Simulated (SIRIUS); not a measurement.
# AgO (P1) in SIRIUS: convergence with wave cutoff

Aim: find how far wave cutoff must go before the results for AgO settle, at PBE. This setting moves, with any that are tied to it; all else stays.

All numbers are computed with SIRIUS 7.12.0; they aren't measurements. Logs are shortened: lines on timing, memory, paths and dates and some standing lists are left out, and cuts for length are marked. The log counts tension as positive stress, the text compression.

### Step 1. The cell of the first run

The typed cell holds 2 atoms: a = 3.405 Å, b = 3.405 Å, c = 3.405 Å, α = 60.00°, β = 60.00°, γ = 60.00°.

The cell isn't the ideal one: atoms moved at random, drawn with an rms of 0.05 Å.

### Step 2. With wave cutoff 139.3 eV

Input file sirius.json:

```json
{
  "control": {
    "processing_unit": "cpu",
    "verbosity": 2,
    "num_bands_to_print": 20,
    "print_forces": true,
    "print_stress": true
  },
  "parameters": {
    "electronic_structure_method": "pseudopotential",
    "xc_functionals": ["XC_GGA_X_PBE", "XC_GGA_C_PBE"],
    "gk_cutoff": 3.2,
    "pw_cutoff": 10.0,
    "ngridk": [5, 5, 5],
    "shiftk": [0, 0, 0],
    "smearing": "cold",
    "smearing_width": 0.0018374661,
    "num_bands": 20,
    "num_mag_dims": 0,
    "num_dft_iter": 100,
    "energy_tol": 1e-08,
    "density_tol": 1e-06
  },
  "iterative_solver": {
    "type": "davidson",
    "min_tolerance": 1e-10
  },
  "mixer": {
    "type": "anderson",
    "beta": 0.7,
    "max_history": 8
  },
  "settings": {
    "tol_ne": 1e-10
  },
  "unit_cell": {
    "lattice_vectors": [
      [0.0, 4.550460508099, 4.550460508099],
      [4.550460508099, 0.0, 4.550460508099],
      [4.550460508099, 4.550460508099, 0.0]
    ],
    "atom_coordinate_units": "lattice",
    "atom_types": ["Ag", "O"],
    "atom_files": {
      "Ag": "Ag.json",
      "O": "O.json"
    },
    "atoms": {
      "Ag": [
        [0.015586, -0.012076, -0.012723]
      ],
      "O": [
        [0.74826, 0.74393, 0.748859]
      ]
    }
  }
}
```

Potentials or basis: GBRV 1.5 PBE (ultrasoft).

Launch:

```
$ upf_to_json ag_pbe_v1.4.uspp.F.UPF
$ upf_to_json o_pbe_v1.2.uspp.F.UPF
$ OMP_NUM_THREADS=1 sirius.scf --input=sirius.json --output=out.json --task=0
```

Output:

```text
[info] SIRIUS version : 7.12.0
[info] number of MPI ranks           : 1
[info] MPI grid                      : 1 1
[info] maximum number of OMP threads : 1
[fft] FFT context for density and potential
[fft] =====================================
[fft]   comm size                             : 1
[fft]   plane wave cutoff                     : 10
[fft]   grid size                             : 24 24 24   total : 13824
[fft]   grid limits                           : -11 12   -11 12   -11 12
[fft]   number of G-vectors within the cutoff : 1572
[fft]   local number of G-vectors             : 1572
[fft]   number of G-shells                    : 112
[fft] FFT context for coarse grid
[fft] =====================================
[fft]   comm size                             : 1
[fft]   plane wave cutoff                     : 6.4
[fft]   grid size                             : 16 16 16   total : 4096
[fft]   grid limits                           : -7 8   -7 8   -7 8
[fft]   number of G-vectors within the cutoff : 435
[fft]   local number of G-vectors             : 435
[fft]   number of G-shells                    : 39
[unit cell] lattice vectors
[unit cell]   a1 :       0.0000000000      4.5504605081      4.5504605081
[unit cell]   a2 :       4.5504605081      0.0000000000      4.5504605081
[unit cell]   a3 :       4.5504605081      4.5504605081      0.0000000000
[unit cell] reciprocal lattice vectors
[unit cell]   b1 :      -0.6903900491      0.6903900491      0.6903900491
[unit cell]   b2 :       0.6903900491     -0.6903900491      0.6903900491
[unit cell]   b3 :       0.6903900491      0.6903900491     -0.6903900491
[unit cell] unit cell volume :       188.44995780 [a.u.^3]
[unit cell] 1/sqrt(omega)    :         0.07284537
[unit cell] MT volume        :         0.00000000 ( 0.00%)
[unit cell] IT volume        :       188.44995780 (100.00%)
[... 364 lines left out ...]
[find] SCF correction                 :       0.00000287
[find] Total energy                   :    -151.18319194 (Ha),    -302.36638387 (Ry)
[find] Free energy (E-TS)             :    -151.18318206 (Ha),    -302.36636411 (Ry)
[find] band gap (eV)                  :       0.00000000
[find] Efermi                         :       0.53622199
[ground_state] === stress tensor components [kbar] ===
[ground_state] === stress_kin ===
[ground_state] -44371.363670   50.506841    7.463285
[ground_state]    50.506841-44380.698881  -81.996910
[ground_state]     7.463285  -81.996910-44387.438383
[ground_state] === stress_har ===
[ground_state] -15286.912176  550.518165  271.843093
[ground_state]   550.518165-15315.320522 -853.003534
[ground_state]   271.843093 -853.003534-15304.346188
[ground_state] === stress_ewald ===
[ground_state] 57300.146238 1123.773121  587.075377
[ground_state]  1123.77312157229.893988-1736.014966
[ground_state]   587.075377-1736.01496657254.125708
[ground_state] === stress_vloc ===
[ground_state] 12805.649273-1716.203406 -854.799572
[ground_state] -1716.20340612908.556093 2657.859917
[ground_state]  -854.799572 2657.85991712881.933855
[ground_state] === stress_xc ===
[ground_state]  6836.646243    3.632458    1.746024
[ground_state]     3.632458 6836.342357   -5.566379
[ground_state]     1.746024   -5.566379 6836.401951
[ground_state] === stress_core ===
[ground_state]   901.085585   -0.227006   -0.055129
[ground_state]    -0.227006  901.135048    0.332658
[ground_state]    -0.055129    0.332658  901.171678
[ground_state] === stress_nonloc ===
[ground_state] 21478.162909  -18.748847   -1.349937
[ground_state]   -18.74826721480.741016   31.385651
[ground_state]    -1.349680   31.38624321484.346384
[ground_state] === stress_us ===
[ground_state] -4440.633635    5.834763    1.064418
[ground_state]     5.834184-4440.122137   -9.568052
[ground_state]     1.064161   -9.568644-4440.993310
[ground_state] === stress_us_nl ===
[ground_state] 17037.529275  -12.914083   -0.285518
[ground_state]   -12.91408317040.618879   21.817599
[ground_state]    -0.285518   21.81759917043.353074
[ground_state] === stress_total ===
[ground_state] 35222.780769   -0.913910   12.987560
[ground_state]    -0.91391035220.526962    3.428385
[ground_state]    12.987560    3.42838535225.201696
[ground_state] ==== total Forces in Ha/bohr =====
[ground_state] atom:    0, force:      -0.0238599      0.0072965      0.0171237
[ground_state] atom:    1, force:       0.0245651     -0.0072405     -0.0170635
[ground_state] ==== ultrasoft contribution from Qij =====
[ground_state] atom:    0, force:       0.0084037     -0.0017536     -0.0056626
[ground_state] atom:    1, force:      -0.0010106      0.0002165      0.0006824
[ground_state] ==== non-local contribution from Beta-projector =====
[ground_state] atom:    0, force:      -0.0003452     -0.0003446      0.0002736
[ground_state] atom:    1, force:       0.0204194     -0.0085532     -0.0141838
[ground_state] ==== contribution from local potential =====
[ground_state] atom:    0, force:      -0.2412303      0.0968627      0.1638427
[ground_state] atom:    1, force:       0.2147191     -0.0864657     -0.1450737
[ground_state] ==== contribution from core density =====
[ground_state] atom:    0, force:      -0.0002807      0.0000580      0.0001748
[ground_state] atom:    1, force:       0.0000304      0.0000360      0.0000063
[ground_state] ==== Ewald forces from ions =====
[ground_state] atom:    0, force:       0.2095933     -0.0875259     -0.1415055
[ground_state] atom:    1, force:      -0.2095933      0.0875259      0.1415055
[~DFT_ground_state] local op. applied: 33227
[~DFT_ground_state] evp. work count: 7119.26
[~DFT_ground_state] number of iterative solver steps: 1736
```

Wall time 6 s (1 thread of Intel Xeon Platinum 8488C (Sapphire Rapids), shared host); peak memory 0.12 GiB.

What came out:

```
Free energy            : -4113.9040 eV
Pressure               : -3522.3 GPa
Largest force          : 1.582 eV/Å
Band gap on the k mesh : none (metal or under the smearing width)
```

### Step 3. With wave cutoff 200.6 eV

Edit sirius.json of step 2 so:

```diff
@@ -11,4 +11,4 @@
     "xc_functionals": ["XC_GGA_X_PBE", "XC_GGA_C_PBE"],
-    "gk_cutoff": 3.2,
-    "pw_cutoff": 10.0,
+    "gk_cutoff": 3.84,
+    "pw_cutoff": 12.0,
     "ngridk": [5, 5, 5],
```

Potentials or basis: GBRV 1.5 PBE (ultrasoft).

Launch:

```
$ upf_to_json ag_pbe_v1.4.uspp.F.UPF
$ upf_to_json o_pbe_v1.2.uspp.F.UPF
$ OMP_NUM_THREADS=1 sirius.scf --input=sirius.json --output=out.json --task=0
```

It took 9.5 s on 1 thread of Intel Xeon Platinum 8488C (Sapphire Rapids), shared host; peak memory 0.13 GiB.

Results:

```
Free energy            : -4365.1412 eV
Pressure               : -1654.5 GPa
Largest force          : 1.395 eV/Å
Band gap on the k mesh : none (metal or under the smearing width)
```

### Step 4. With wave cutoff 273.1 eV

Edit sirius.json of step 3 so:

```diff
@@ -11,4 +11,4 @@
     "xc_functionals": ["XC_GGA_X_PBE", "XC_GGA_C_PBE"],
-    "gk_cutoff": 3.84,
-    "pw_cutoff": 12.0,
+    "gk_cutoff": 4.48,
+    "pw_cutoff": 14.0,
     "ngridk": [5, 5, 5],
@@ -37,6 +37,7 @@
     "lattice_vectors": [
-      [0.0, 4.550460508099, 4.550460508099],
-      [4.550460508099, 0.0, 4.550460508099],
-      [4.550460508099, 4.550460508099, 0.0]
+      [0.0, 0.707106781187, 0.707106781187],
+      [0.707106781187, 0.0, 0.707106781187],
+      [0.707106781187, 0.707106781187, 0.0]
     ],
+    "lattice_vectors_scale": 6.4353229656,
     "atom_coordinate_units": "lattice",
```

Launch:

```
$ upf_to_json ag_pbe_v1.4.uspp.F.UPF
$ upf_to_json o_pbe_v1.2.uspp.F.UPF
$ OMP_NUM_THREADS=1 sirius.scf --input=sirius.json --output=out.json --task=0
```

Wall time 12 s (1 thread of Intel Xeon Platinum 8488C (Sapphire Rapids), shared host); peak memory 0.15 GiB.

What came out:

```
Free energy            : -4443.2297 eV
Pressure               : -420.7 GPa
Largest force          : 0.185 eV/Å
Band gap on the k mesh : none (metal or under the smearing width)
```

### Step 5. With wave cutoff 356.7 eV

Edit sirius.json of step 4 so:

```diff
@@ -11,4 +11,4 @@
     "xc_functionals": ["XC_GGA_X_PBE", "XC_GGA_C_PBE"],
-    "gk_cutoff": 4.48,
-    "pw_cutoff": 14.0,
+    "gk_cutoff": 5.12,
+    "pw_cutoff": 16.0,
     "ngridk": [5, 5, 5],
@@ -37,7 +37,6 @@
     "lattice_vectors": [
-      [0.0, 0.707106781187, 0.707106781187],
-      [0.707106781187, 0.0, 0.707106781187],
-      [0.707106781187, 0.707106781187, 0.0]
+      [0.0, 4.550460508099, 4.550460508099],
+      [4.550460508099, 0.0, 4.550460508099],
+      [4.550460508099, 4.550460508099, 0.0]
     ],
-    "lattice_vectors_scale": 6.4353229656,
     "atom_coordinate_units": "lattice",
```

Launch:

```
$ upf_to_json ag_pbe_v1.4.uspp.F.UPF
$ upf_to_json o_pbe_v1.2.uspp.F.UPF
$ OMP_NUM_THREADS=1 sirius.scf --input=sirius.json --output=out.json --task=0
```

Wall time 17 s (1 thread of Intel Xeon Platinum 8488C (Sapphire Rapids), shared host); peak memory 0.19 GiB.

What came out:

- Free energy: -4457.6831 eV
- Pressure: -39.1 GPa
- Largest force: 0.477 eV/Å
- Band gap on the k mesh: none (metal or under the smearing width)

### Step 6. With wave cutoff 451.4 eV

Edit sirius.json of step 5 so:

```diff
@@ -11,4 +11,4 @@
     "xc_functionals": ["XC_GGA_X_PBE", "XC_GGA_C_PBE"],
-    "gk_cutoff": 5.12,
-    "pw_cutoff": 16.0,
+    "gk_cutoff": 5.76,
+    "pw_cutoff": 18.0,
     "ngridk": [5, 5, 5],
```

Potentials or basis: GBRV 1.5 PBE (ultrasoft).

Launch:

```
$ upf_to_json ag_pbe_v1.4.uspp.F.UPF
$ upf_to_json o_pbe_v1.2.uspp.F.UPF
$ OMP_NUM_THREADS=1 sirius.scf --input=sirius.json --output=out.json --task=0
```

Run time: 24 s. Hardware: 1 thread of Intel Xeon Platinum 8488C (Sapphire Rapids), shared host; peak memory 0.24 GiB.

Results (log left out):

- Free energy: -4458.9000 eV
- Pressure: 17.2 GPa
- Largest force: 0.502 eV/Å
- Band gap on the k mesh: none (metal or under the smearing width)

### Step 7. With wave cutoff 557.3 eV

Edit sirius.json of step 6 so:

```diff
@@ -11,4 +11,4 @@
     "xc_functionals": ["XC_GGA_X_PBE", "XC_GGA_C_PBE"],
-    "gk_cutoff": 5.76,
-    "pw_cutoff": 18.0,
+    "gk_cutoff": 6.4,
+    "pw_cutoff": 20.0,
     "ngridk": [5, 5, 5],
@@ -37,6 +37,7 @@
     "lattice_vectors": [
-      [0.0, 4.550460508099, 4.550460508099],
-      [4.550460508099, 0.0, 4.550460508099],
-      [4.550460508099, 4.550460508099, 0.0]
+      [0.0, 0.707106781187, 0.707106781187],
+      [0.707106781187, 0.0, 0.707106781187],
+      [0.707106781187, 0.707106781187, 0.0]
     ],
+    "lattice_vectors_scale": 6.4353229656,
     "atom_coordinate_units": "lattice",
```

Launch:

```
$ upf_to_json ag_pbe_v1.4.uspp.F.UPF
$ upf_to_json o_pbe_v1.2.uspp.F.UPF
$ OMP_NUM_THREADS=1 sirius.scf --input=sirius.json --output=out.json --task=0
```

It took 31 s on 1 thread of Intel Xeon Platinum 8488C (Sapphire Rapids), shared host; peak memory 0.31 GiB.

Results (log left out):

```yaml
Free_energy: -4458.9639 eV
Pressure: 17.8 GPa
Largest_force: 0.500 eV/Å
Band_gap_on_the_k_mesh: none (metal or under the smearing width)
```

### Step 8. With wave cutoff 737 eV

Edit sirius.json of step 7 so:

```diff
@@ -11,4 +11,4 @@
     "xc_functionals": ["XC_GGA_X_PBE", "XC_GGA_C_PBE"],
-    "gk_cutoff": 6.4,
-    "pw_cutoff": 20.0,
+    "gk_cutoff": 7.36,
+    "pw_cutoff": 23.0,
     "ngridk": [5, 5, 5],
@@ -37,7 +37,6 @@
     "lattice_vectors": [
-      [0.0, 0.707106781187, 0.707106781187],
-      [0.707106781187, 0.0, 0.707106781187],
-      [0.707106781187, 0.707106781187, 0.0]
+      [0.0, 4.550460508099, 4.550460508099],
+      [4.550460508099, 0.0, 4.550460508099],
+      [4.550460508099, 4.550460508099, 0.0]
     ],
-    "lattice_vectors_scale": 6.4353229656,
     "atom_coordinate_units": "lattice",
```

Launch:

```
$ upf_to_json ag_pbe_v1.4.uspp.F.UPF
$ upf_to_json o_pbe_v1.2.uspp.F.UPF
$ OMP_NUM_THREADS=1 sirius.scf --input=sirius.json --output=out.json --task=0
```

Wall time 53 s (1 thread of Intel Xeon Platinum 8488C (Sapphire Rapids), shared host); peak memory 0.43 GiB.

The run converged. Its results:

- Free energy: -4459.0066 eV
- Pressure: 18.7 GPa
- Largest force: 0.498 eV/Å
- Band gap on the k mesh: none (metal or under the smearing width)

### Step 9. With wave cutoff 941.8 eV

Edit sirius.json of step 8 so:

```diff
@@ -11,4 +11,4 @@
     "xc_functionals": ["XC_GGA_X_PBE", "XC_GGA_C_PBE"],
-    "gk_cutoff": 7.36,
-    "pw_cutoff": 23.0,
+    "gk_cutoff": 8.32,
+    "pw_cutoff": 26.0,
     "ngridk": [5, 5, 5],
```

Potentials or basis: GBRV 1.5 PBE (ultrasoft).

Launch:

```
$ upf_to_json ag_pbe_v1.4.uspp.F.UPF
$ upf_to_json o_pbe_v1.2.uspp.F.UPF
$ OMP_NUM_THREADS=1 sirius.scf --input=sirius.json --output=out.json --task=0
```

It took 67 s on 1 thread of Intel Xeon Platinum 8488C (Sapphire Rapids), shared host; peak memory 0.55 GiB.

It converged, with:

```yaml
Free_energy: -4459.0668 eV
Pressure: 17.8 GPa
Largest_force: 0.498 eV/Å
Band_gap_on_the_k_mesh: none (metal or under the smearing width)
```

### Step 10. The series at a glance

```csv
wave cutoff,energy less the tightest run (meV/atom),pressure (GPa),largest force (eV/Å),SCF cycles,CPU time (s),peak memory (GiB)
139.3 eV,172581.41,-3522.29,1.582,11,5.9,0.12
200.6 eV,46962.78,-1654.50,1.395,12,9.4,0.13
273.1 eV,7918.51,-420.70,0.185,12,12,0.15
356.7 eV,691.85,-39.13,0.477,12,16,0.19
451.4 eV,83.37,17.24,0.502,12,24,0.24
557.3 eV,51.44,17.81,0.500,13,31,0.31
737 eV,30.09,18.70,0.498,13,52,0.43
941.8 eV,0.00,17.79,0.498,13,66,0.55
```

Against the tightest run, the largest force stays within 0.005 eV/Å from 451.4 eV on. Not settled before the last step: the energy (to 1 meV/atom), the pressure (to 0.1 GPa). The tightest run that finished is the yardstick and may itself not be fully converged.

Caveats: all runs use coarse meshes; an odd number of electrons without spin polarisation forces a metal; a magnetic or distorted state may lie lower.
